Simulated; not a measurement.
## Debugging a calculation of ScAl2

The input below was meant for crystalline ScAl2, with r2SCAN, plane waves and PAW.

```yaml
crystal:
  lattice:
    - [0.0, 3.7776526849, 3.7776526849]
    - [3.7776526849, 0.0, 3.7776526849]
    - [3.7776526849, 3.7776526849, 0.0]
  atoms:
    - { symbol: Sc, position: [0.5, 0.5, 0.5] }
    - { symbol: Sc, position: [0.75, 0.75, 0.75] }
    - { symbol: Al, position: [0.125, 0.125, 0.125] }
    - { symbol: Al, position: [0.625, 0.125, 0.125] }
    - { symbol: Al, position: [0.125, 0.625, 0.125] }
    - { symbol: Al, position: [0.125, 0.125, 0.625] }
basis:
  ecutwfc: 130
kpoints:
  mp_grid: { grid: [8, 8, 8] }
hamiltonian:
  xc: r2scan
scf:
  occupations: { method: gaussian, width: 0.1 }
  max_iter: 92
output:
  forces: true
  stress: true
  eigenvalues: true
```

Command:

```bash
dft run input.yaml --threads 1 --pin off --max-ram 2560MiB --backend cpu --events-out ev --progress --plain --runs-dir out
```

Output, shortened (HF is the Harris–Foulkes energy, dr2 the density residual in eV):

```text
Warning: basis.ecutwfc = 130 eV is below the records' recommended 500 eV, and the density's cutoff is lower with it unless basis.ecutrho_ratio is high enough to keep the records' density cutoff: compare with a run at a higher cutoff
Pseudopotential: Sc, paw, valence charge 11, recommended cutoff 500 eV (meta_gga)
Pseudopotential: Al, paw, valence charge 3, recommended cutoff 500 eV (meta_gga)
Crystal: 6 atoms, lattice volume = 107.819 Å³
Basis set: ecut = 130 eV, 339 PW (Γ), exchange–correlation on 80×80×80 points (64 copies of the dense FFT grid, shifted against one another)
Bands: 23, of which v1, the nominal top of the filled ones, is band 17 counted from 1 (16 counted from 0)
Symmetry: 48 space group operations
Space group: Fd-3m (ITA 227), of the structure as read, at distance tolerance 4.8e-5 Å
k-points: 29 of 512
PAW frozen core: Sc, regenerated for the run's functional (the file was generated under x = pbe(κ = 0.804, μ = 0.2195), c = pbe(β = 0.0667))
PAW frozen core: Al, regenerated for the run's functional (the file was generated under x = pbe(κ = 0.804, μ = 0.2195), c = pbe(β = 0.0667))
Initial density: superposition of atomic densities, corrected by the library's trained network
SCF iter   1: HF=-6398.135296 eV  Δρ=1.47e-1  dr2=1.66e1  dr2_τ=2.66e0
SCF iter   2: HF=-6391.592356 eV  Δρ=7.24e-2  dr2=3.87e0  dr2_τ=1.76e-1
SCF iter   3: HF=-6389.806763 eV  Δρ=8.26e-3  dr2=2.70e-1  dr2_τ=1.63e-3
SCF iter   4: HF=-6389.787441 eV  Δρ=2.35e-3  dr2=9.09e-3  dr2_τ=1.22e-3
SCF iter   5: HF=-6389.786604 eV  Δρ=5.65e-4  dr2=5.53e-4  dr2_τ=7.36e-6
SCF iter   6: HF=-6389.786449 eV  Δρ=9.42e-5  dr2=1.06e-5  dr2_τ=1.72e-7
SCF iter   7: HF=-6389.786447 eV  Δρ=1.26e-5  dr2=3.09e-7  dr2_τ=4.47e-9
SCF iter   8: F=-6389.786447 eV  HF=-6389.786447 eV  Δρ=3.64e-6  dr2=3.41e-8  dr2_τ=3.28e-10
SCF 1 converged in 8 iterations: F = -6389.786447 eV  dr2 = 3.41e-8
SCF converged after 8 iterations
Free energy (F): -6389.786447 eV
E sigma→0 (E₀):  -6389.774733 eV
Entropy (-TS):   -0.023428 eV (-3.905 meV/atom)
Fermi energy:    9.654993 eV
--- Forces (eV/Å), atoms counted from 1 ---
  atom   1  Sc     0.00000000     0.00000000     0.00000000
  atom   2  Sc     0.00000000    -0.00000000     0.00000000
  atom   3  Al    -0.00000000     0.00000000    -0.00000000
  atom   4  Al    -0.00000000     0.00000000    -0.00000000
  atom   5  Al    -0.00000000    -0.00000000     0.00000000
  atom   6  Al    -0.00000000     0.00000000     0.00000000
--- Stress (GPa, compression-positive) ---
        0.283150       0.000000       0.000000
       -0.000000       0.283150       0.000000
       -0.000000       0.000000       0.283150
  P = ⅓ Tr σ = 0.2832 GPa (2.832 kbar)
```

Problem. What is the cause?
A. A cutoff far under the potentials' need
B. No empty bands beside a smearing
C. An atom left out of the cell, with fixed occupations
D. Plain mixing at a large step in a long cell
E. One k-point for a metal

Solution. A. The plane waves can't represent the pseudo-wavefunctions. The cure is the recommended cutoff.

Fix (which also takes the iteration limit of the reference run):

```diff
 basis:
-  ecutwfc: 130
+  ecutwfc: 500
 scf:
-  max_iter: 92
```

Result of the mended run: a pressure of 0.03 GPa, no gap. The faulty run's energy lay 9.38 eV per atom higher.

Time of the mended run: 22 s on 1 thread of Intel(R) Xeon(R) Processor @ 2.50GHz (Skylake/Cascade Lake) (shared host), peak memory 0.68 GiB.